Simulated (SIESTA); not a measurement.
Crystal: LuAs.

```
CELL_PARAMETERS angstrom
0.00000 2.83819 2.83819
2.83819 0.00000 2.83819
2.83819 2.83819 0.00000
ATOMIC_POSITIONS crystal
Lu 0.50000 0.50000 0.50000
As 0.00000 0.00000 0.00000
```

The cell is a database's computed one.

Base run:

```yaml
Program: SIESTA 5.4.2
Functional: PBEsol
Potentials_or_basis: PseudoDojo 0.4 standard (PBEsol files)
Basis: DZP (energy shift 0.003 Ry; two zetas on semicore shells)
Grid_cutoff: 500 Ry
Energy_shift: 0.003 Ry
k_mesh: 8 × 8 × 8
Occupations: fermi-dirac, width 0.05 eV
Spin: no spin polarisation
```

Its results: band gap on the k mesh none (metal or under the smearing width); pressure -2.7 GPa.

**Question.** The run is repeated on the same cell with these changes: functional from PBEsol to LDA; potentials or basis from PseudoDojo 0.4 standard (PBEsol files) to PseudoDojo 0.4 standard (PBE and LDA files). What comes out?

**Answer.** Band gap on the k mesh none (metal or under the smearing width); pressure -6.5 GPa.

Caveats: spin-orbit coupling is left out, which moves the levels of the heavy elements; the basis of atomic orbitals isn't converged, which shifts pressures, moduli and gaps; the potentials were made for another functional, which shifts forces and pressure (some runs).

Wall-clock times with 2 atoms in the input: LDA band structure, 66 s; PBEsol band structure, 78 s. They ran on one thread of Arm Neoverse V1. Each time covers all that its run computed. The hosts were shared, so the times are rough.
